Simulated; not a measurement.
# ZrSnTe

Computed with an electronic-structure code (plane waves, PAW, 500 eV cutoff): r²SCAN, scalar-relativistic, no spin polarisation, 8×8×4 k-mesh, Gaussian smearing of 0.05 eV; PAW files: the program's generated set soft_2.

```xyz
6
Lattice="4.0929 0.0000 0.0000 0.0000 4.0929 0.0000 0.0000 0.0000 8.7953" Properties=species:S:1:pos:R:3 pbc="T T T"
Sn    0.0000    0.0000    0.0000
Sn    2.0464    2.0464    0.0000
Te    2.0464    0.0000    5.4523
Te    0.0000    2.0464    3.3429
Zr    2.0464    0.0000    2.3162
Zr    0.0000    2.0464    6.4790
```

The chain of runs began from a structure of the Materials Project database, expanded in volume; all values here are this work's own. Such entries can be computed or ordered models and not known phases.

The cell is relaxed to zero pressure at this level.

The cell has space group P4/nmm (read at 0.01 Å). In it the stress is 0.00, 0.00, 0.01, 0.00, 0.00, 0.00 GPa and the largest force component 0.006 eV/Å. Each change below starts from this cell, without further relaxation. Stress is in GPa, positive in compression, in the order xx, yy, zz, yz, xz, xy; energies are counted from the cell above and are free energies with the smearing's entropy, which match forces and stress in a metal.

**Question.** What happens when atom 5 (Zr) is moved by 0.08 Å along y?

**Answer.** The energy changes by 16.5 meV per cell, and the force on it along the shift is -0.423 eV/Å (−F/u = 5.29 eV/Å²). Stress: 0.05, 0.14, 0.08, -0.19, 0.00, 0.00.
| atom | Fx (eV/Å) | Fy | Fz |
| --- | --- | --- | --- |
| Sn1 | 0.000 | -0.031 | -0.006 |
| Sn2 | 0.000 | 0.202 | -0.013 |
| Te3 | 0.000 | 0.019 | 0.001 |
| Te4 | 0.000 | 0.250 | 0.010 |
| Zr5 | 0.000 | -0.423 | 0.012 |
| Zr6 | 0.000 | -0.018 | -0.003 |

**Question.** What stress follows from an engineering strain of -1 % in xy, atoms carried along?

**Answer.** 0.02, 0.02, 0.00, 0.00, 0.00, 0.67 GPa; the energy changes by 3.0 meV per cell.
The change of the stress over the strain gives a clamped-atom stiffness of about 67 GPa for this component.
In a harmonic crystal the energy would rise by V(½Cε² − σ₀ε), with σ₀ the stress of the unstrained cell, = 3.1 meV, which matches.

**Question.** All atoms and the cell are disturbed at random:
```xyz
6
Lattice="4.0846 -0.0225 0.0062 -0.0225 4.1683 0.0213 0.0132 0.0458 8.8946" Properties=species:S:1:pos:R:3 pbc="T T T"
Sn    0.0718   -0.0329    0.0223
Sn    1.9943    2.3337   -0.2686
Te    1.9907    0.1245    5.6023
Te    0.0768    2.0124    3.5040
Zr    2.0583    0.1191    2.2441
Zr   -0.0723    1.7535    6.7263
```
Give the energy change, the stress and the forces.

**Answer.** 1540.5 meV per cell; stress 4.88, 1.14, 2.98, -0.76, 0.06, -0.83 GPa.
```
atom  Fx (eV/Å)      Fy      Fz
 Sn1     -0.692   0.895   0.875
 Sn2      0.429  -1.720   2.125
 Te3      0.109  -1.767  -0.607
 Te4     -0.360   0.660  -0.888
 Zr5      0.227  -0.590   0.881
 Zr6      0.287   2.522  -2.385
```

Scalar-relativistic only: spin–orbit splittings of the heavy atoms' levels are missing.

The response to the Zr shift follows the directions of its bonds. Sn2 and Te4 take up nearly all the recoil because their contacts with Zr5 have components along y and are stretched or shortened to first order. Sn1 and Te3 lie perpendicular to the shift and feel mainly weak bending forces. Zr is thus held by both the Sn net and the Te layer, as expected for polar Zr–Te bonding alongside Zr d–Sn p overlap.

The xy shear lengthens one set of Sn–Sn contacts in the square net and shortens the other, though Zr–Te bonds probably contribute to the stiffness too. No zone-centre optical mode has the symmetry of this strain, so the clamped-atom value should also hold with the atoms relaxed.

In the disturbed cell all three normal stresses are compressive despite the larger volume. The strong, opposing z forces on Sn2 and Zr6 suggest that short-range repulsion between atoms pushed together outweighs the effect of expansion. These few distortions don't establish dynamical stability.

Run times: 4 timed runs behind this (r2SCAN single point; inputs of 6 atoms) needed 19 to 76 s of wall time each, on 4 threads of Arm Neoverse V1. Launch command: `dft run input.yaml --threads 4 --pin off --max-ram 7168MiB --backend cpu --events-out ev --progress --plain --runs-dir out`. The hosts were shared, so the times are rough. The program was a development build.
